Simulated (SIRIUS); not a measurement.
CsAu:

```
Au Cs
1.0
     4.25800    0.00000    0.00000
     0.00000    4.25800    0.00000
     0.00000    0.00000    4.25800
Au Cs
1 1
Direct
  0.00000 0.00000 0.00000
  0.50000 0.50000 0.50000
```

| Item | Value |
| --- | --- |
| Program | SIRIUS 7.10.0 |
| Task | single point |
| Functional | PBEsol |
| Potentials or basis | PseudoDojo 0.4.1 PBEsol standard (scalar relativistic) |
| Cutoff | 1054 eV |
| Density cutoff | 4214 eV |
| k mesh | 6 × 6 × 6 |
| Occupations | fermi-dirac, width 0.05 eV |
| Spin | no spin polarisation |

On this cell: pressure -0.9 GPa; largest force zero by symmetry; band gap on the k mesh 0.90 eV.

The same run follows on a disturbed copy (atoms moved at random, drawn with an rms of 0.05 Å):

```
CELL_PARAMETERS angstrom
4.25800 0.00000 0.00000
0.00000 4.25800 0.00000
0.00000 0.00000 4.25800
ATOMIC_POSITIONS crystal
Au 0.99058 0.99502 0.00343
Cs 0.50169 0.50580 0.48972
```

What changes?

The energy moves by +1.4 meV/atom; pressure -0.9 GPa; largest force 0.064 eV/Å; band gap on the k mesh 0.92 eV.

Forces on the atoms (eV/Å):
```
Au   0.035  0.034 -0.043
Cs  -0.035 -0.034  0.043
```

Caveats: spin-orbit coupling is left out, which moves the levels of the heavy elements.

A k mesh can miss the band edges.

Of two timed runs behind this (PBEsol single point; inputs of 2 atoms), the shorter needed 74 s of wall time and the longer 6.4 min, on one thread of Arm Neoverse V1. The hosts were shared with other jobs.
